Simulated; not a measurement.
TiRh: checking dH/dP = V

Theory: DFT PBE, scalar-relativistic, plane waves, PAW. (420 eV cutoff, 14×14×14 k-mesh, Gaussian smearing of 0.10 eV, no spin polarisation)

Starting point, cell and atoms relaxed:

```xyz
2
Lattice="3.1097 0.0000 0.0000 0.0000 3.1097 0.0000 0.0000 0.0000 3.1097" Properties=species:S:1:pos:R:3 pbc="T T T"
Ti    1.5548    1.5548    1.5548
Rh    0.0000    0.0000    0.0000
```

Cell and atoms were relaxed at each target pressure within the start's symmetry (Pm-3m), at zero temperature; other phases can be more stable under pressure. H = E + PV with P the target; E is the free energy at the smearing used, whose derivative the pressure is, per atom and counted from zero pressure.

```
P (GPa) V (Å³/atom) E − E0 (meV) H − H0 (meV)
      0       15.035           0.0           0.0
      3       14.807           2.1         279.3
      8       14.457          13.9         735.8
     15       14.035          44.0        1358.0
     30       13.301         145.5        2636.1
     60       12.246         435.5        5021.4
```

Task: Thermodynamics gives dH/dP = V along a relaxed path. Integrate V over P by the trapezoid rule and compare with the computed enthalpies.

Result: With 1 eV/Å³ = 160.22 GPa, each step adds the mean volume times ΔP / 160.22:
```csv
P (GPa),∫V dP (meV),H − H0 (meV),difference (meV)
3,279.4,279.3,0.1
8,736.0,735.8,0.2
15,1358.5,1358.0,0.5
30,2638.1,2636.1,2.0
60,5029.8,5021.4,8.4
```

V(P) curves upward, so the trapezoid rule runs high; integrating a smooth curve through the same points puts that excess at about 8.1 meV at 60 GPa, against the 8.4 meV found.

Task: At 60 GPa, how much of the enthalpy change is stored energy and how much is the PV term?

Result: E rises by 436 meV/atom and PV is 60 × 12.246 / 160.22 = 4586 meV/atom, so PV makes 91 % of ΔH. So between rival structures at high pressure a small difference in volume can outweigh the difference in energy: 1 % of this volume is worth 45.9 meV/atom at this pressure.

Task: What bulk modulus do the lowest pressures give?

Result: From the pressures that the runs reached, -3.03 GPa (15.289 Å³) and 2.95 GPa (14.807 Å³), B = −ΔP/Δln V = 5.98 / 0.0320 = 187 GPa, a mean over that range.

Run times: 7 of the runs behind this (inputs of 2 atoms) took 8.9 to 19 s of wall time each (median 17 s), on 1 to 2 threads of Arm Neoverse V1 (where recorded). Of these: PBE cell relaxation, 8.9 s on 2 threads. Some hosts were shared, so the times are rough. The program was a development build.
